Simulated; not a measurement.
**Relaxing Na₄IrO₄**

The calculation used an electronic-structure code, DFT PBE, scalar-relativistic, plane waves, PAW. Cutoff 420 eV, Γ-centred k mesh, Gaussian smearing, collinear spin, first started from parallel moments.

A relaxed cell is given with its space group left out.

```yaml
crystal:
  lattice:
    - [-3.63093, 3.63093, 2.37924]
    - [3.63093, -3.63093, 2.37924]
    - [3.63093, 3.63093, -2.37924]
  atoms:
    - { symbol: Na, position: [0.40358, 0.19744, 0.60102] }
    - { symbol: Na, position: [0.59642, 0.80256, 0.39898] }
    - { symbol: Na, position: [0.80256, 0.40358, 0.20614] }
    - { symbol: Na, position: [0.19744, 0.59642, 0.79386] }
    - { symbol: Ir, position: [0.00000, 0.00000, 0.00000] }
    - { symbol: O, position: [0.74701, 0.08153, 0.82854] }
    - { symbol: O, position: [0.25299, 0.91847, 0.17146] }
    - { symbol: O, position: [0.91847, 0.74701, 0.66548] }
    - { symbol: O, position: [0.08153, 0.25299, 0.33452] }
```

The zero of energy is the elements' standard structures at the same level (O₂ as a molecule); no fitted shifts are applied.

Question: What space group does it have?

Answer: I4/m (No. 87). Conventional cell: a = 7.262 Å, c = 4.758 Å. Around Na lie 4 O at 2.30–2.41 Å and 1 O at 2.63 Å; Ir is coordinated by 4 O at 1.93 Å; O is coordinated by 1 Ir at 1.93 Å (next Na at 2.30 Å).

Question: How far does it lie from the elements in energy?

Answer: -1.264 eV/atom.

Question: Is it a metal?

Answer: No, the gap on the 10×10×10 mesh is 0.43 eV.

Question: What net moment does it keep?

Answer: 0.33 μB per atom, with site moments up to 1.15 μB.

The final run used a 10×10×10 mesh on its 9-atom cell and 0.02 eV smearing. Spin–orbit coupling is left out.

Cost: 3 runs of about 27 core-minutes in all, on Intel Xeon Platinum 8375C (Ice Lake) (shared hosts).